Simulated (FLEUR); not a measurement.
# AgAu (R-3m) in FLEUR: further runs

One crystal, AgAu, is run at these levels: r2SCAN; tasks: band structure, equation of state.

All numbers are computed with FLEUR MaX-R8.1 (later development tree); they aren't measurements. Logs are shortened: lines on timing, memory, paths and dates and some standing lists are left out, and cuts for length are marked.

**1. Starting point**

It takes space group R-3m (No. 166, trigonal). The conventional cell has a = 2.915 Å, b = 2.915 Å, c = 14.192 Å, α = 90.00°, β = 90.00°, γ = 120.00°. Around Au (site symmetry -3m) lie 6 Ag at 2.90 Å and 6 Au at 2.92 Å. Around Ag (site symmetry -3m) lie 6 Au at 2.90 Å and 6 Ag at 2.92 Å.

The cell comes from a database or a generator and needn't be the stable form of this composition.

**2. Band structure, r2SCAN**

inp.xml reads:

```xml
<?xml version="1.0" encoding="UTF-8" standalone="no"?>
<fleurInput fleurInputVersion="0.39">
   <comment>
      AgAu                                                                                                
   </comment>
   <calculationSetup>
      <cutoffs Kmax="4.21" Gmax="13.0" GmaxXC="13.0" numbands="0"/>
      <scfLoop itmax="80" minDistance="0.0001" maxIterBroyd="30" imix="Anderson" alpha="0.05" precondParam="0.0" spinf="2.0" sdNocoIR="T"/>
      <coreElectrons ctail="F" frcor="F" kcrel="0" coretail_lmax="0"/>
      <xcFunctional name="LibXC" relativisticCorrections="F">
         <LibXCName exchange="mgga_x_r2scan" correlation="mgga_c_r2scan"/>
         <AuxGGA exchange="117" correlation="130"/>
      </xcFunctional>
      <magnetism jspins="1"/>
      <soc l_soc="F" theta="0.0" phi="0.0" spav="F"/>
      <expertModes spex="0" secvar="F"/>
      <geometryOptimization l_f="F" forcealpha="1.0" forcemix="BFGS" epsdisp="0.00001" epsforce="0.00001"/>
      <ldaU l_linMix="F" mixParam="0.05" spinf="1.0"/>
   </calculationSetup>
   <cell>
      <bzIntegration valenceElectrons="38.0" mode="hist" fermiSmearingEnergy="0.00183747">
         <kPointListSelection listName="default-1"/>
         <!-- k-points included here -->
         <xi:include xmlns:xi="http://www.w3.org/2001/XInclude" href="kpts.xml"> </xi:include>
      </bzIntegration>
      <!-- symmetry operations included here -->
[... 34 lines left out ...]
         <lo type="SCLO" l="0" n="4" eDeriv="0"/>
         <lo type="SCLO" l="1" n="4" eDeriv="0"/>
         <lo type="SCLO" l="1" n="4" eDeriv="1"/>
         <lo type="SCLO" l="2" n="4" eDeriv="2"/>
         <lo type="SCLO" l="3" n="4" eDeriv="2"/>
      </species>
   </atomSpecies>
   <atomGroups>
      <atomGroup species="Gold (Au)">
         <relPos label="                   1">1.000/2.000 1.000/2.000 1.000/2.000</relPos>
         <force calculate="T" relaxXYZ="TTT"/>
      </atomGroup>
      <atomGroup species="Silver (Ag)">
         <relPos label="                   2">.0000000000 .0000000000 .0000000000</relPos>
         <force calculate="T" relaxXYZ="TTT"/>
      </atomGroup>
   </atomGroups>
   <output dos="F" band="F" slice="F">
      <checks vchk="F" cdinf="F"/>
      <bandDOS minEnergy="-.5*Htr" maxEnergy="0.5*Htr" sigma="0.015" storeEVData="T"/>
      <vacuumDOS vacdos="F" integ="F" star="F" nstars="0" locx1="0.0" locy1="0.0" locx2="0.0" locy2="0.0" nstm="0" tworkf="0.0"/>
      <unfoldingBand unfoldBand="F" supercellX="1" supercellY="1" supercellZ="1"/>
      <plotting iplot="0" polar="F">
         <plot TwoD="T" vec1="  1.0  0.0  0.0" vec2="  0.0  1.0  0.0" vec3="  0.0  0.0  1.0" zero="  0.0  0.0  0.0" file="plot"/>
      </plotting>
      <chargeDensitySlicing numkpt="0" minEigenval="0.0" maxEigenval="0.0" nnne="0" pallst="F"/>
      <specialOutput eonly="F"/>
      <moessbauerParams electricFieldGradient="T" isomerShift="T" coreHyperfine="T" valenceHyperfine="T"/>
      <magneticCircularDichroism mcd="F" energyLo="-10.0" energyUp="0.0"/>
   </output>
  <!-- We include the file relax.xml here to enable relaxations (see documentation) -->
  <xi:include xmlns:xi="http://www.w3.org/2001/XInclude" href="relax.xml"> <xi:fallback/> </xi:include>
</fleurInput>
```

crystal.txt reads:

```
AgAu
&input cartesian=F /
1.4575878671  0.8415387474  4.7306410783
-1.4575878671  0.8415387474  4.7306410783
0.0000000000  -1.6830774949  4.7306410783
1.8897261246
1.0 1.0 1.0

2
79 0.5000000000  0.5000000000  0.5000000000
47 0.0000000000  0.0000000000  0.0000000000

&kpt div1=11 div2=11 div3=11 gamma=T /
```

inp.xml (bands) reads:

```
<?xml version="1.0" encoding="UTF-8" standalone="no"?>
<fleurInput fleurInputVersion="0.39">
   <comment>
      AgAu                                                                                                
   </comment>
   <calculationSetup>
      <cutoffs Kmax="4.21" Gmax="13.0" GmaxXC="13.0" numbands="0"/>
      <scfLoop itmax="80" minDistance="0.0001" maxIterBroyd="30" imix="Anderson" alpha="0.05" precondParam="0.0" spinf="2.0" sdNocoIR="T"/>
      <coreElectrons ctail="F" frcor="F" kcrel="0" coretail_lmax="0"/>
      <xcFunctional name="LibXC" relativisticCorrections="F">
         <LibXCName exchange="mgga_x_r2scan" correlation="mgga_c_r2scan"/>
         <AuxGGA exchange="117" correlation="130"/>
      </xcFunctional>
      <magnetism jspins="1"/>
      <soc l_soc="F" theta="0.0" phi="0.0" spav="F"/>
      <expertModes spex="0" secvar="F"/>
      <geometryOptimization l_f="F" forcealpha="1.0" forcemix="BFGS" epsdisp="0.00001" epsforce="0.00001"/>
      <ldaU l_linMix="F" mixParam="0.05" spinf="1.0"/>
   </calculationSetup>
   <cell>
      <bzIntegration valenceElectrons="38.0" mode="hist" fermiSmearingEnergy="0.00183747">
         <kPointListSelection listName="path-1"/>
         <!-- k-points included here -->
         <xi:include xmlns:xi="http://www.w3.org/2001/XInclude" href="kpts.xml"> </xi:include>
      </bzIntegration>
      <!-- symmetry operations included here -->
      <xi:include xmlns:xi="http://www.w3.org/2001/XInclude" href="sym.xml"> </xi:include>
[... 33 lines left out ...]
         <lo type="SCLO" l="0" n="4" eDeriv="0"/>
         <lo type="SCLO" l="1" n="4" eDeriv="0"/>
         <lo type="SCLO" l="1" n="4" eDeriv="1"/>
         <lo type="SCLO" l="2" n="4" eDeriv="2"/>
         <lo type="SCLO" l="3" n="4" eDeriv="2"/>
      </species>
   </atomSpecies>
   <atomGroups>
      <atomGroup species="Gold (Au)">
         <relPos label="                   1">1.000/2.000 1.000/2.000 1.000/2.000</relPos>
         <force calculate="T" relaxXYZ="TTT"/>
      </atomGroup>
      <atomGroup species="Silver (Ag)">
         <relPos label="                   2">.0000000000 .0000000000 .0000000000</relPos>
         <force calculate="T" relaxXYZ="TTT"/>
      </atomGroup>
   </atomGroups>
   <output dos="F" band="T" slice="F">
      <checks vchk="F" cdinf="F"/>
      <bandDOS minEnergy="-.5*Htr" maxEnergy="0.5*Htr" sigma="0.015" storeEVData="T"/>
      <vacuumDOS vacdos="F" integ="F" star="F" nstars="0" locx1="0.0" locy1="0.0" locx2="0.0" locy2="0.0" nstm="0" tworkf="0.0"/>
      <unfoldingBand unfoldBand="F" supercellX="1" supercellY="1" supercellZ="1"/>
      <plotting iplot="0" polar="F">
         <plot TwoD="T" vec1="  1.0  0.0  0.0" vec2="  0.0  1.0  0.0" vec3="  0.0  0.0  1.0" zero="  0.0  0.0  0.0" file="plot"/>
      </plotting>
      <chargeDensitySlicing numkpt="0" minEigenval="0.0" maxEigenval="0.0" nnne="0" pallst="F"/>
      <specialOutput eonly="F"/>
      <moessbauerParams electricFieldGradient="T" isomerShift="T" coreHyperfine="T" valenceHyperfine="T"/>
      <magneticCircularDichroism mcd="F" energyLo="-10.0" energyUp="0.0"/>
   </output>
  <!-- We include the file relax.xml here to enable relaxations (see documentation) -->
  <xi:include xmlns:xi="http://www.w3.org/2001/XInclude" href="relax.xml"> <xi:fallback/> </xi:include>
</fleurInput>
```

Potentials or basis: all-electron, FLAPW.

The run is started by

```bash
$ inpgen -f crystal.txt -profile fastHighL
$ # inp.xml edited to the form shown
$ fleur_MPI
$ fleur_MPI   # second run, on inp.xml (bands)
```

What it wrote:

```text
Welcome to FLEUR        (www.flapw.de)
      MaX-Release 8.1          (www.max-centre.eu)
 func_ids         498         497         498         497
 MetaGGA potential functional detected - V_tau will be computed
 Auxiliary Potential for radial basis: exchange=         117  correlation=         130
The functional 'Re-regularized SCAN exchange by Furness et al' is an exchange functional, it belongs to the 'MGGA' family and is defined in the reference(s):
[1] J. W. Furness, A. D. Kaplan, J. Ning, J. P. Perdew, and J. Sun.,  J. Phys. Chem. Lett. 11, 8208-8215 (2020)
[2] J. W. Furness, A. D. Kaplan, J. Ning, J. P. Perdew, and J. Sun.,  J. Phys. Chem. Lett. 11, 9248-9248 (2020)
The functional 'Re-regularized SCAN correlation by Furness et al' is a correlation functional, it belongs to the 'MGGA' family and is defined in the reference(s):
[1] J. W. Furness, A. D. Kaplan, J. Ning, J. P. Perdew, and J. Sun.,  J. Phys. Chem. Lett. 11, 8208-8215 (2020)
[2] J. W. Furness, A. D. Kaplan, J. Ning, J. P. Perdew, and J. Sun.,  J. Phys. Chem. Lett. 11, 9248-9248 (2020)
 Using same functional for VXC and EXC

 ========== k-point set info ==========
 Selected k-point list: default-1
 k-point list type: mesh
 11 x 11 x 11
 Number of k points: 146

 ------------Calculation Setup---------------------------
 Number of MPI-tasks      :            1
 Number of PE/node        :            1
 Number of OMP-threads    :            1
 Most efficient MPI parallelization for:
           1           2          73         146
 Additional eigenvalue parallelization possible
 Number of basis functions:          393
 Approximate size of matrices (H+S) per k-point:         0.002 GB
 --------------------------------------------------------
The functional 'Hammer, Hansen, and Norskov' is an exchange functional, it belongs to the 'GGA' family and is defined in the reference(s):
[1] B. Hammer, L. B. Hansen, and J. K. Nørskov.,  Phys. Rev. B 59, 7413 (1999)
The functional 'Perdew, Burke & Ernzerhof' is a correlation functional, it belongs to the 'GGA' family and is defined in the reference(s):
[1] J. P. Perdew, K. Burke, and M. Ernzerhof.,  Phys. Rev. Lett. 77, 3865 (1996)
[2] J. P. Perdew, K. Burke, and M. Ernzerhof.,  Phys. Rev. Lett. 78, 1396 (1997)
 Using same functional for VXC and EXC
 Using auxiliary GGA potential for the first iteration of MetaGGA calculation.
 Reset of history
 Reset of history
 Iteration:     1   Distance:      52.03389149 me/bohr^3
The functional 'Hammer, Hansen, and Norskov' is an exchange functional, it belongs to the 'GGA' family and is defined in the reference(s):
[1] B. Hammer, L. B. Hansen, and J. K. Nørskov.,  Phys. Rev. B 59, 7413 (1999)
The functional 'Perdew, Burke & Ernzerhof' is a correlation functional, it belongs to the 'GGA' family and is defined in the reference(s):
[1] J. P. Perdew, K. Burke, and M. Ernzerhof.,  Phys. Rev. Lett. 77, 3865 (1996)
[2] J. P. Perdew, K. Burke, and M. Ernzerhof.,  Phys. Rev. Lett. 78, 1396 (1997)
 Using same functional for VXC and EXC
 Iteration:     2   Distance:      48.90410643 me/bohr^3
The functional 'Hammer, Hansen, and Norskov' is an exchange functional, it belongs to the 'GGA' family and is defined in the reference(s):
[1] B. Hammer, L. B. Hansen, and J. K. Nørskov.,  Phys. Rev. B 59, 7413 (1999)
The functional 'Perdew, Burke & Ernzerhof' is a correlation functional, it belongs to the 'GGA' family and is defined in the reference(s):
[1] J. P. Perdew, K. Burke, and M. Ernzerhof.,  Phys. Rev. Lett. 77, 3865 (1996)
[2] J. P. Perdew, K. Burke, and M. Ernzerhof.,  Phys. Rev. Lett. 78, 1396 (1997)
 Using same functional for VXC and EXC
 Iteration:     3   Distance:      46.40011765 me/bohr^3
The functional 'Hammer, Hansen, and Norskov' is an exchange functional, it belongs to the 'GGA' family and is defined in the reference(s):
[1] B. Hammer, L. B. Hansen, and J. K. Nørskov.,  Phys. Rev. B 59, 7413 (1999)
The functional 'Perdew, Burke & Ernzerhof' is a correlation functional, it belongs to the 'GGA' family and is defined in the reference(s):
[1] J. P. Perdew, K. Burke, and M. Ernzerhof.,  Phys. Rev. Lett. 77, 3865 (1996)
[2] J. P. Perdew, K. Burke, and M. Ernzerhof.,  Phys. Rev. Lett. 78, 1396 (1997)
 Using same functional for VXC and EXC
 Iteration:     4   Distance:       8.67401995 me/bohr^3
The functional 'Hammer, Hansen, and Norskov' is an exchange functional, it belongs to the 'GGA' family and is defined in the reference(s):
[1] B. Hammer, L. B. Hansen, and J. K. Nørskov.,  Phys. Rev. B 59, 7413 (1999)
The functional 'Perdew, Burke & Ernzerhof' is a correlation functional, it belongs to the 'GGA' family and is defined in the reference(s):
[1] J. P. Perdew, K. Burke, and M. Ernzerhof.,  Phys. Rev. Lett. 77, 3865 (1996)
[2] J. P. Perdew, K. Burke, and M. Ernzerhof.,  Phys. Rev. Lett. 78, 1396 (1997)
 Using same functional for VXC and EXC
 Iteration:     5   Distance:       1.59885286 me/bohr^3
The functional 'Hammer, Hansen, and Norskov' is an exchange functional, it belongs to the 'GGA' family and is defined in the reference(s):
[1] B. Hammer, L. B. Hansen, and J. K. Nørskov.,  Phys. Rev. B 59, 7413 (1999)
The functional 'Perdew, Burke & Ernzerhof' is a correlation functional, it belongs to the 'GGA' family and is defined in the reference(s):
[1] J. P. Perdew, K. Burke, and M. Ernzerhof.,  Phys. Rev. Lett. 77, 3865 (1996)
[2] J. P. Perdew, K. Burke, and M. Ernzerhof.,  Phys. Rev. Lett. 78, 1396 (1997)
 Using same functional for VXC and EXC
 Iteration:     6   Distance:       1.39358660 me/bohr^3
The functional 'Hammer, Hansen, and Norskov' is an exchange functional, it belongs to the 'GGA' family and is defined in the reference(s):
[1] B. Hammer, L. B. Hansen, and J. K. Nørskov.,  Phys. Rev. B 59, 7413 (1999)
The functional 'Perdew, Burke & Ernzerhof' is a correlation functional, it belongs to the 'GGA' family and is defined in the reference(s):
[1] J. P. Perdew, K. Burke, and M. Ernzerhof.,  Phys. Rev. Lett. 77, 3865 (1996)
[2] J. P. Perdew, K. Burke, and M. Ernzerhof.,  Phys. Rev. Lett. 78, 1396 (1997)
 Using same functional for VXC and EXC
[... 33 lines left out ...]
[2] J. P. Perdew, K. Burke, and M. Ernzerhof.,  Phys. Rev. Lett. 78, 1396 (1997)
 Using same functional for VXC and EXC
 Iteration:    12   Distance:       0.00701820 me/bohr^3
The functional 'Hammer, Hansen, and Norskov' is an exchange functional, it belongs to the 'GGA' family and is defined in the reference(s):
[1] B. Hammer, L. B. Hansen, and J. K. Nørskov.,  Phys. Rev. B 59, 7413 (1999)
The functional 'Perdew, Burke & Ernzerhof' is a correlation functional, it belongs to the 'GGA' family and is defined in the reference(s):
[1] J. P. Perdew, K. Burke, and M. Ernzerhof.,  Phys. Rev. Lett. 77, 3865 (1996)
[2] J. P. Perdew, K. Burke, and M. Ernzerhof.,  Phys. Rev. Lett. 78, 1396 (1997)
 Using same functional for VXC and EXC
 Iteration:    13   Distance:       0.00118762 me/bohr^3
The functional 'Hammer, Hansen, and Norskov' is an exchange functional, it belongs to the 'GGA' family and is defined in the reference(s):
[1] B. Hammer, L. B. Hansen, and J. K. Nørskov.,  Phys. Rev. B 59, 7413 (1999)
The functional 'Perdew, Burke & Ernzerhof' is a correlation functional, it belongs to the 'GGA' family and is defined in the reference(s):
[1] J. P. Perdew, K. Burke, and M. Ernzerhof.,  Phys. Rev. Lett. 77, 3865 (1996)
[2] J. P. Perdew, K. Burke, and M. Ernzerhof.,  Phys. Rev. Lett. 78, 1396 (1997)
 Using same functional for VXC and EXC
 Iteration:    14   Distance:       0.00036681 me/bohr^3
The functional 'Hammer, Hansen, and Norskov' is an exchange functional, it belongs to the 'GGA' family and is defined in the reference(s):
[1] B. Hammer, L. B. Hansen, and J. K. Nørskov.,  Phys. Rev. B 59, 7413 (1999)
The functional 'Perdew, Burke & Ernzerhof' is a correlation functional, it belongs to the 'GGA' family and is defined in the reference(s):
[1] J. P. Perdew, K. Burke, and M. Ernzerhof.,  Phys. Rev. Lett. 77, 3865 (1996)
[2] J. P. Perdew, K. Burke, and M. Ernzerhof.,  Phys. Rev. Lett. 78, 1396 (1997)
 Using same functional for VXC and EXC
 Iteration:    15   Distance:       0.00014585 me/bohr^3
The functional 'Hammer, Hansen, and Norskov' is an exchange functional, it belongs to the 'GGA' family and is defined in the reference(s):
[1] B. Hammer, L. B. Hansen, and J. K. Nørskov.,  Phys. Rev. B 59, 7413 (1999)
The functional 'Perdew, Burke & Ernzerhof' is a correlation functional, it belongs to the 'GGA' family and is defined in the reference(s):
[1] J. P. Perdew, K. Burke, and M. Ernzerhof.,  Phys. Rev. Lett. 77, 3865 (1996)
[2] J. P. Perdew, K. Burke, and M. Ernzerhof.,  Phys. Rev. Lett. 78, 1396 (1997)
 Using same functional for VXC and EXC
 Iteration:    16   Distance:       0.00002286 me/bohr^3

 ********************************************************************
 Run finished successfully
 Stop message:
   all done
 ********************************************************************
```

Wall time 6 min (1 thread of Arm Neoverse N1, shared host); peak memory 0.11 GiB.

What came out:

* Free energy: -662967.0547 eV
* Band gap along the path: none (metal or under the smearing width)
* Valence electrons inside the program's atomic spheres: Au 16.91; Ag 17.89 (radii Au 2.33, Ag 2.55 bohr)

Levels at the corners of the path, in eV from the Fermi level:
```csv
point,band 15,band 16,band 17,band 18,band 19,band 20,band 21,band 22,band 23,band 24
Γ,-5.04,-3.88,-3.88,-2.75,-2.75,-0.54,3.38,14.89,15.68,17.76
L,-4.37,-3.80,-3.37,-2.20,0.65,1.07,5.83,5.90,11.13,12.08
B1,-4.03,-3.94,-3.17,-2.80,2.73,3.65,4.02,4.70,9.02,9.70
B,-4.03,-3.94,-3.17,-2.80,2.73,3.65,4.02,4.70,9.02,9.70
Z,-4.67,-4.67,-4.06,-4.06,-3.32,-3.32,11.13,11.87,15.91,17.03
Γ,-5.04,-3.88,-3.88,-2.75,-2.75,-0.54,3.38,14.89,15.68,17.76
X,-4.08,-3.82,-3.24,-2.84,2.58,3.51,4.28,5.74,7.35,10.79
Q,-4.08,-3.82,-3.24,-2.84,2.58,3.51,4.28,5.74,7.35,10.79
F,-3.03,-2.75,-2.47,-2.17,-0.62,1.39,2.94,6.61,10.52,10.67
P1,-3.41,-2.95,-2.90,-2.22,0.11,0.67,3.10,7.84,10.47,11.00
Z,-4.67,-4.67,-4.06,-4.06,-3.32,-3.32,11.13,11.87,15.91,17.03
L,-4.37,-3.80,-3.37,-2.20,0.65,1.07,5.83,5.90,11.13,12.08
P,-3.41,-2.95,-2.90,-2.22,0.11,0.67,3.10,7.84,10.47,11.00
```

Core levels (eV from the Fermi level):
```
atom                                                                                                                                                                                                                                     levels
1 Au  1s1/2 -80657.2, 2s1/2 -14217.2, 2p1/2 -13630.1, 2p3/2 -11794.3, 3s1/2 -3353.2, 3p1/2 -3089.9, 3p3/2 -2684.8, 4s1/2 -725.7, 3d3/2 -2249.1, 3d5/2 -2162.1, 4p1/2 -613.5, 4p3/2 -516.3, 4d3/2 -333.1, 4d5/2 -315.1, 4f5/2 -80.2, 4f7/2 -76.3
2 Ag                                                                                                          1s1/2 -25314.2, 2s1/2 -3723.6, 2p1/2 -3459.5, 2p3/2 -3284.2, 3s1/2 -680.2, 3p1/2 -575.2, 3p3/2 -544.3, 3d3/2 -358.7, 3d5/2 -352.5
```

Caveat: the meta-GGA is that of a development version, with a GGA for the radial functions and cores and without core tails; spin-orbit coupling is left out, which moves the levels of the heavy elements.

(Part 1 of 2 ends here.)
